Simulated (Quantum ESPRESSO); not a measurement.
# PbSe (Fm-3m): a volume series of phonon spectra

Which modes of PbSe drive its thermal expansion?

Experimental results on record:
- heat capacity C_P per formula unit 50 J/mol/K near room temperature (given in “The role of ionized impurity scattering on the thermoelectric performances of rock salt AgPbmSnSe2+m”, 2016, arxiv:1604.03822)

Program: Quantum ESPRESSO 7.5. Level of theory: DFT LDA, scalar-relativistic, plane waves, GBRV ultrasoft pseudopotentials. Results are calculated unless marked as measured.

**1. Set-up**

Symmetry: Fm-3m, No. 225, cubic system. Conventional cell: a = 6.121 Å, b = 6.121 Å, c = 6.121 Å, α = 90.00°, β = 90.00°, γ = 90.00°. Pb has 6 Se at 3.06 Å nearest. Se has 6 Pb at 3.06 Å nearest. Farther neighbours and most contacts between anions are not listed.

**2. A first coarse run**

Before spending time, one coarse run tells the gap and the pressure of the starting cell.

The input, probe.in:

```
&control
   calculation = 'scf'
   prefix = 'x'
   outdir = './tmp'
   pseudo_dir = './pseudo'
   tprnfor = .true.
   tstress = .true.
   verbosity = 'high'
/
&system
   ibrav = 0
   nat = 2
   ntyp = 2
   ecutwfc = 40.0
   ecutrho = 240.0
   occupations = 'smearing'
   smearing = 'gaussian'
   degauss = 0.01
/
&electrons
   conv_thr = 1.0d-07
   mixing_beta = 0.7
   electron_maxstep = 100
/
ATOMIC_SPECIES
 Pb    207.2000  Pb.upf
 Se     78.9710  Se.upf
CELL_PARAMETERS angstrom
     0.000000000    3.060650000    3.060650000
     3.060650000    0.000000000    3.060650000
     3.060650000    3.060650000    0.000000000
ATOMIC_POSITIONS crystal
 Pb     0.000000000   0.000000000   0.000000000
 Se     0.500000000   0.500000000   0.500000000
K_POINTS automatic
 6 6 6 0 0 0
```

Started as:

```console
$ OMP_NUM_THREADS=1 mpirun -n 8 pw.x -nk 8 -in probe.in > probe.out
```

The program printed:

```text
Program PWSCF v.7.5

     This program is part of the open-source Quantum ESPRESSO suite
     for quantum simulation of materials; please cite
         "P. Giannozzi et al., J. Phys.:Condens. Matter 21 395502 (2009);
         "P. Giannozzi et al., J. Phys.:Condens. Matter 29 465901 (2017);
         "P. Giannozzi et al., J. Chem. Phys. 152 154105 (2020);
     in publications or presentations arising from this work. More details at

     Message from routine setup:
     using ibrav=0 with symmetry is DISCOURAGED, use correct ibrav instead

     G-vector sticks info
     --------------------
     sticks:   dense  smooth     PW     G-vecs:    dense   smooth      PW
     Sum        1111     745    223                24309    13323    2229

     Using Slab Decomposition

     bravais-lattice index     =            0
     lattice parameter (alat)  =       8.1795  a.u.
     unit-cell volume          =     386.9614 (a.u.)^3
     number of atoms/cell      =            2
     number of atomic types    =            2
     number of electrons       =        20.00
     number of Kohn-Sham states=           14
     kinetic-energy cutoff     =      40.0000  Ry
     charge density cutoff     =     240.0000  Ry
     scf convergence threshold =      1.0E-07
     mixing beta               =       0.7000
     number of iterations used =            8  plain     mixing
     Exchange-correlation= SLA  PZ   NOGX NOGC
                           (   1   1   0   0   0   0   0)

     celldm(1)=   8.179515  celldm(2)=   0.000000  celldm(3)=   0.000000
     celldm(4)=   0.000000  celldm(5)=   0.000000  celldm(6)=   0.000000

     crystal axes: (cart. coord. in units of alat)
               a(1) = (   0.000000   0.707107   0.707107 )
               a(2) = (   0.707107   0.000000   0.707107 )
               a(3) = (   0.707107   0.707107   0.000000 )

     reciprocal axes: (cart. coord. in units 2 pi/alat)
               b(1) = ( -0.707107  0.707107  0.707107 )
               b(2) = (  0.707107 -0.707107  0.707107 )
               b(3) = (  0.707107  0.707107 -0.707107 )

     PseudoPot. # 1 for Pb read from file:
     ./pseudo/Pb.upf
     Pseudo is Ultrasoft + core correction, Zval = 14.0
     Using radial grid of  899 points,  6 beta functions with:
                l(1) =   0
                l(2) =   0
                l(3) =   1
                l(4) =   1
                l(5) =   2
                l(6) =   2
     Q(r) pseudized with  6 coefficients,  rinner =    1.000   1.000   1.000
                                                       1.000   1.000

     PseudoPot. # 2 for Se read from file:
     ./pseudo/Se.upf
     Pseudo is Ultrasoft + core correction, Zval =  6.0
     Using radial grid of  877 points,  6 beta functions with:
                l(1) =   0
                l(2) =   0
                l(3) =   1
                l(4) =   1
                l(5) =   2
                l(6) =   2
     Q(r) pseudized with  8 coefficients,  rinner =    1.300   1.300   1.300
                                                       1.300   1.300

     atomic species   valence    mass     pseudopotential
     Pb               14.00   207.20000     Pb( 1.00)
     Se                6.00    78.97100     Se( 1.00)

     48 Sym. Ops., with inversion, found

                                    s                        frac. trans.

      isym =  1     identity

 cryst.   s( 1) = (     1          0          0      )
                  (     0          1          0      )
                  (     0          0          1      )

 cart.    s( 1) = (  1.0000000 -0.0000000  0.0000000 )
                  ( -0.0000000  1.0000000  0.0000000 )
                  ( -0.0000000  0.0000000  1.0000000 )

      isym =  2     180 deg rotation - cart. axis [0,0,1]

 cryst.   s( 2) = (     0          1         -1      )
                  (     1          0         -1      )
                  (     0          0         -1      )

 cart.    s( 2) = ( -1.0000000  0.0000000  0.0000000 )
                  (  0.0000000 -1.0000000  0.0000000 )
                  (  0.0000000 -0.0000000  1.0000000 )

      isym =  3     180 deg rotation - cart. axis [0,1,0]

 cryst.   s( 3) = (     0         -1          1      )
                  (     0         -1          0      )
                  (     1         -1          0      )

 cart.    s( 3) = ( -1.0000000 -0.0000000 -0.0000000 )
                  (  0.0000000  1.0000000 -0.0000000 )
                  (  0.0000000  0.0000000 -1.0000000 )

      isym =  4     180 deg rotation - cart. axis [1,0,0]

 cryst.   s( 4) = (    -1          0          0      )
                  (    -1          0          1      )
                  (    -1          1          0      )

 cart.    s( 4) = (  1.0000000  0.0000000 -0.0000000 )
                  ( -0.0000000 -1.0000000 -0.0000000 )
                  ( -0.0000000 -0.0000000 -1.0000000 )

      isym =  5     180 deg rotation - cart. axis [1,1,0]

 cryst.   s( 5) = (    -1          0          1      )
[...]
cart.    s( 5) = ( -0.0000000  1.0000000 -0.0000000 )
[...]
isym =  6     180 deg rotation - cart. axis [1,-1,0]

 cryst.   s( 6) = (     0         -1          0      )
[...]
cart.    s( 6) = (  0.0000000 -1.0000000 -0.0000000 )
[...]
isym =  7      90 deg rotation - cart. axis [0,0,-1]

 cryst.   s( 7) = (     0          1          0      )
[...]
cart.    s( 7) = (  0.0000000  1.0000000  0.0000000 )
[...]
isym =  8      90 deg rotation - cart. axis [0,0,1]

 cryst.   s( 8) = (     1          0         -1      )
[...]
cart.    s( 8) = ( -0.0000000 -1.0000000  0.0000000 )
[...]
isym =  9     180 deg rotation - cart. axis [1,0,1]

 cryst.   s( 9) = (    -1          1          0      )
[...]
cart.    s( 9) = (  0.0000000  0.0000000  1.0000000 )
[...]
isym = 10     180 deg rotation - cart. axis [-1,0,1]

 cryst.   s(10) = (     0          0         -1      )
[...]
cart.    s(10) = ( -0.0000000  0.0000000 -1.0000000 )
[...]
isym = 11      90 deg rotation - cart. axis [0,1,0]

 cryst.   s(11) = (     0          0          1      )
[...]
cart.    s(11) = ( -0.0000000 -0.0000000  1.0000000 )
[...]
isym = 12      90 deg rotation - cart. axis [0,-1,0]

 cryst.   s(12) = (     1         -1          0      )
[...]
5.5961   7.0141   9.7416  12.3096  12.3096  12.9892

     occupation numbers
     1.0000   1.0000   1.0000   1.0000   1.0000   1.0000   1.0000   1.0000
     1.0000   1.0000   0.0000   0.0000   0.0000   0.0000

          k = 0.3536 0.1179-0.1179 (  1651 PWs)   bands (ev):

    -8.9272  -8.8879  -8.8866  -8.8635  -8.8566  -5.0912  -0.0230   5.4574
     5.4814   6.4586   9.7442  11.4171  11.6344  13.3152

     occupation numbers
     1.0000   1.0000   1.0000   1.0000   1.0000   1.0000   1.0000   1.0000
     1.0000   1.0000   0.0000   0.0000   0.0000   0.0000

          k =-0.2357-0.4714 0.4714 (  1653 PWs)   bands (ev):

    -8.9345  -8.8979  -8.8791  -8.8590  -8.8485  -4.6449  -0.7815   5.0554
     5.7439   6.3868   9.5776  10.5161  11.2190  14.7477

     occupation numbers
     1.0000   1.0000   1.0000   1.0000   1.0000   1.0000   1.0000   1.0000
     1.0000   1.0000   0.0000   0.0000   0.0000   0.0000

          k =-0.1179-0.3536 0.3536 (  1644 PWs)   bands (ev):

    -8.9212  -8.9028  -8.8763  -8.8587  -8.8574  -4.7655  -0.6556   4.7405
     6.2894   7.1386   8.8985   9.8059  11.7164  15.1910

     occupation numbers
     1.0000   1.0000   1.0000   1.0000   1.0000   1.0000   1.0000   1.0000
     1.0000   1.0000   0.0000   0.0000   0.0000   0.0000

          k = 0.0000-0.2357 0.2357 (  1646 PWs)   bands (ev):

[...]
occupation numbers
[...]
k = 0.4714 0.0000-0.0000 (  1668 PWs)   bands (ev):

[...]
occupation numbers
[...]
k =-0.1179-0.5893 0.5893 (  1662 PWs)   bands (ev):

[...]
occupation numbers
[...]
k =-0.0000-0.4714 0.4714 (  1668 PWs)   bands (ev):

[...]
occupation numbers
[...]
k =-0.7071 0.0000 0.0000 (  1660 PWs)   bands (ev):

    -9.0185  -8.9032  -8.8656  -8.8382  -8.8382  -4.3556   0.3294   2.8333
[...]
occupation numbers
     1.0000   1.0000   1.0000   1.0000   1.0000   1.0000   1.0000   1.0000
[...]
k =-0.2357-0.4714 0.7071 (  1657 PWs)   bands (ev):

    -8.9529  -8.8879  -8.8848  -8.8560  -8.8507  -4.6774  -0.3427   4.3847
[...]
occupation numbers
     1.0000   1.0000   1.0000   1.0000   1.0000   1.0000   1.0000   1.0000
     1.0000   1.0000   0.0000   0.0000   0.0000   0.0000

          k =-0.1179-0.3536 0.5893 (  1652 PWs)   bands (ev):

    -8.9625  -8.8915  -8.8715  -8.8678  -8.8440  -4.4323  -0.5341   4.0490
     4.2593   7.0282   9.3657  12.0511  12.4337  15.1863

     occupation numbers
     1.0000   1.0000   1.0000   1.0000   1.0000   1.0000   1.0000   1.0000
     1.0000   1.0000   0.0000   0.0000   0.0000   0.0000

          k =-0.7071 0.2357 0.0000 (  1646 PWs)   bands (ev):

    -8.9916  -8.8877  -8.8792  -8.8552  -8.8382  -4.3339  -0.1557   3.1931
     4.0545   6.2010  10.6980  12.1555  13.2403  14.2961

     occupation numbers
     1.0000   1.0000   1.0000   1.0000   1.0000   1.0000   1.0000   1.0000
     1.0000   1.0000   0.0000   0.0000   0.0000   0.0000

     the Fermi energy is     7.9064 ev

!    total energy              =    -207.29383130 Ry
     estimated scf accuracy    <       0.00000002 Ry
     smearing contrib. (-TS)   =      -0.00012945 Ry
     internal energy E=F+TS    =    -207.29370186 Ry

     The total energy is F=E-TS. E is the sum of the following terms:
     one-electron contribution =     -39.78771637 Ry
     hartree contribution      =      32.66012189 Ry
     xc contribution           =     -92.38530367 Ry
     ewald contribution        =    -107.78080371 Ry

     convergence has been achieved in   7 iterations

     negative rho (up, down):  1.519E-02 0.000E+00

     Forces acting on atoms (cartesian axes, Ry/au):

     atom    1 type  1   force =     0.00000000    0.00000000    0.00000000
     atom    2 type  2   force =    -0.00000000    0.00000000    0.00000000
     The non-local contrib.  to forces
     atom    1 type  1   force =    -0.00000000    0.00000000   -0.00000000
     atom    2 type  2   force =    -0.00000000   -0.00000000    0.00000000
     The ionic contribution  to forces
     atom    1 type  1   force =    -0.00000000   -0.00000000   -0.00000000
     atom    2 type  2   force =    -0.00000000    0.00000000   -0.00000000
     The local contribution  to forces
     atom    1 type  1   force =     0.00000000    0.00000000    0.00000000
     atom    2 type  2   force =     0.00000000   -0.00000000    0.00000000
     The core correction contribution to forces
     atom    1 type  1   force =     0.00000000    0.00000000    0.00000000
     atom    2 type  2   force =     0.00000000    0.00000000    0.00000000
     The Hubbard contrib.    to forces
     atom    1 type  1   force =     0.00000000    0.00000000    0.00000000
     atom    2 type  2   force =     0.00000000    0.00000000    0.00000000
     The SCF correction term to forces
     atom    1 type  1   force =     0.00000000   -0.00000000    0.00000000
     atom    2 type  2   force =    -0.00000000    0.00000000    0.00000000

     Total force =     0.000000     Total SCF correction =     0.000000

     Computing stress (Cartesian axis) and pressure

     negative rho (up, down):  1.519E-02 0.000E+00
          total   stress  (Ry/bohr**3)                   (kbar)     P=      -23.12
  -0.00015717   0.00000000   0.00000000          -23.12        0.00        0.00
   0.00000000  -0.00015717   0.00000000            0.00      -23.12        0.00
   0.00000000   0.00000000  -0.00015717            0.00        0.00      -23.12

     kinetic stress (kbar)   8144.31      0.00     -0.00
                               -0.00   8144.31      0.00
                                0.00      0.00   8144.31

     local   stress (kbar)   -223.19     -0.00      0.00
                               -0.00   -223.19      0.00
                                0.00      0.00   -223.19

     nonloc. stress (kbar)   5800.73     -0.00     -0.00
                               -0.00   5800.73     -0.00
                               -0.00     -0.00   5800.73

     hartree stress (kbar)   4138.63     -0.00     -0.00
                               -0.00   4138.63     -0.00
                               -0.00     -0.00   4138.63

     exc-cor stress (kbar)  23567.07      0.00      0.00
                                0.00  23567.07      0.00
                                0.00      0.00  23567.07

     corecor stress (kbar) -27792.88      0.00     -0.00
                                0.00 -27792.88     -0.00
                               -0.00     -0.00 -27792.88

     ewald   stress (kbar) -13657.78      0.00      0.00
                                0.00 -13657.78      0.00
                                0.00      0.00 -13657.78

     hubbard stress (kbar)      0.00      0.00      0.00
                                0.00      0.00      0.00
                                0.00      0.00      0.00

     DFT-D   stress (kbar)      0.00      0.00      0.00
[...]
XDM     stress (kbar)      0.00      0.00      0.00
[...]
dft-nl  stress (kbar)      0.00      0.00      0.00
                                0.00      0.00      0.00
                                0.00      0.00      0.00

     TS-vdW  stress (kbar)      0.00      0.00      0.00
                                0.00      0.00      0.00
                                0.00      0.00      0.00

     MDB     stress (kbar)      0.00      0.00      0.00
                                0.00      0.00      0.00
                                0.00      0.00      0.00

     3D-RISM stress (kbar)      0.00      0.00      0.00
                                0.00      0.00      0.00
                                0.00      0.00      0.00

     Writing all to output data dir ./tmp/x.save/ :
     XML data file, charge density, pseudopotentials, collected wavefunctions

   JOB DONE.
```

Run time: 2.6 s. Hardware: 8 MPI ranks of Arm Neoverse V1, shared host.

This step gave:

* volume per atom: 28.67 Å³
* pressure: -2.312 GPa
* gap on the k-mesh: 0.1883 eV

The start is under -2.3 GPa at this level and looks like an insulator or semiconductor on this mesh.

(Continued in part 2 of 6.)

[Logs are printed without paths, hosts, clocks, repeated set-up lines and the standing remarks that a program may print on its own settings, such as how far it seeks lower states.]

[Hosts, paths, dates, database ids (printed as entryN), source tags and the programs' standing remarks are cut or masked in the printed files.]

[A step with changed settings may run another functional than the one named; its input shows which.]

[Of the runs on displaced cells, only some may be shown.]
